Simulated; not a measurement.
## Cr₃C₂, space group Cmcm: the D3 and D4 dispersion energy

Computed with the program's Python interface.

`cr3c2.py`:
```python
"""D3 and D4 corrections for Cr3C2 against volume."""

import dft as az
import numpy as np

VECTORS = np.array([
    [1.4052726, -4.5913918, 0.0],
    [1.4052726, 4.5913918, 0.0],
    [0.0, 0.0, 6.84213668],
])
SITES = [
    ("Cr", (0.59916855, 0.40083145, 0.75), 3.9),
    ("Cr", (0.85687167, 0.14312833, 0.92950338), -3.9),
    ("Cr", (0.40083145, 0.59916855, 0.25), 3.9),
    ("Cr", (0.14312833, 0.85687167, 0.07049662), -3.9),
    ("Cr", (0.85687167, 0.14312833, 0.57049662), 3.9),
    ("Cr", (0.14312833, 0.85687167, 0.42950338), -3.9),
    ("C", (0.24416595, 0.75583405, 0.75), 0.0),
    ("C", (0.75583405, 0.24416595, 0.25), 0.0),
    ("C", (0.5, 0.5, 0.0), 0.0),
    ("C", (0.5, 0.5, 0.5), 0.0),
]


def crystal_on(cell):
    crystal = az.Crystal(lattice=az.Lattice.of(cell))
    for symbol, position, moment in SITES:
        crystal = crystal.atom(symbol, position, moment=moment or None)
    return crystal


def main() -> None:
    atoms = [(site[0], site[1]) for site in SITES]
    print("dispersion energy and pressure at linear scale factors", (1.0, 1.05))
    for functional in (az.Functional.PBE0, az.Functional.R2SCAN):
        for method in ("d3bj", "d4"):
            damping = az.dispersion_damping(method=method, xc=functional)
            line = []
            for scale in (1.0, 1.05):
                term = az.pairwise_dispersion(vectors=(VECTORS * scale).tolist(), atoms=atoms, damping=damping, periodic=(True, True, True))
                line.append(f"{term.energy_ev / len(atoms):.4f} eV/atom, {np.trace(term.stress_gpa) / 3:.2f} GPa")
            print(functional.value, method, "|", " | ".join(line))
    print("charges of the D4 model in the last cell:", np.round(term.partial_charges_e, 3))


if __name__ == "__main__":
    main()
```

```console
$ python cr3c2.py
dispersion energy and pressure at linear scale factors (1.0, 1.05)
pbe0 d3bj | -0.4119 eV/atom, -7.73 GPa | -0.3539 eV/atom, -5.76 GPa
pbe0 d4 | -0.3761 eV/atom, -6.55 GPa | -0.3267 eV/atom, -4.93 GPa
cr3c2.py:37: DeckWarning: the engine holds no damping parameters fitted to this dispersion correction and functional, so the run takes those fitted to r2scan beside the three-body term, which d3bj leaves out (hamiltonian.dispersion, under Limitations)
  damping = az.dispersion_damping(method=method, xc=functional)
r2scan d3bj | -0.1824 eV/atom, -3.34 GPa | -0.1573 eV/atom, -2.50 GPa
r2scan d4 | -0.1429 eV/atom, -2.29 GPa | -0.1255 eV/atom, -1.76 GPa
charges of the D4 model in the last cell: [ 0.276  0.252  0.276  0.252  0.252  0.252 -0.384 -0.384 -0.396 -0.396]
```

The structure comes from a database and needn't be a stable phase.

Run time: the run behind this (10 atoms in its input) took 3.3 s on one thread of AMD EPYC 7R13 (Zen 3). The host was shared with other jobs. The program was a development build.
